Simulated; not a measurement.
The system is TiSe2.

```
CELL_PARAMETERS angstrom
3.53600 0.00000 0.00000
-1.76800 3.06227 0.00000
0.00000 0.00000 6.00400
ATOMIC_POSITIONS crystal
Se 0.66667 0.33333 0.74480
Se 0.33333 0.66667 0.25520
Ti 0.00000 0.00000 0.00000
```

Base run:

```yaml
Program: an electronic-structure code
Functional: r2SCAN0
Potentials_or_basis: built-in PAW
Cutoff: "500 eV (not typed: the program's choice for these potentials)"
k_mesh: 5 × 5 × 3
Occupations: fermi-dirac, width 0.05 eV
Spin: no spin polarisation
```

Its results: band gap on the k mesh 0.80 eV, indirect (least direct gap 1.32 eV); pressure 0.5 GPa; largest force 0.483 eV/Å.

Task: The run is repeated on the same cell with these changes: functional from r2SCAN0 to HSE03; cutoff from 500 eV (not typed: the program's choice for these potentials) to 420 eV (not typed: the program's choice for these potentials). What comes out?

Result: Band gap on the k mesh none (metal or under the smearing width); pressure 0.2 GPa; largest force 0.232 eV/Å.

Caveats: some runs use coarse meshes; the PAW data sets come from PBE, with cores solved anew for the run's functional, which leaves a small shift of forces and pressure; the thresholds are loose for stress; the k mesh misses the band edges, so the gap on the mesh is wider than the one along the path (some runs).

Wall time of the runs with 3 atoms in the input: HSE03 band structure, 9 min; r2SCAN0 band structure, 14 min. They ran on 2 threads of Intel Xeon at 2.5 GHz (Skylake/Cascade Lake). Launch command: `dft run input.yaml --threads 2 --pin off --max-ram 5632MiB --backend cpu --events-out ev --progress --plain --runs-dir out`. This isn't a like-for-like benchmark. The hosts were shared with other jobs. The program was a development build.
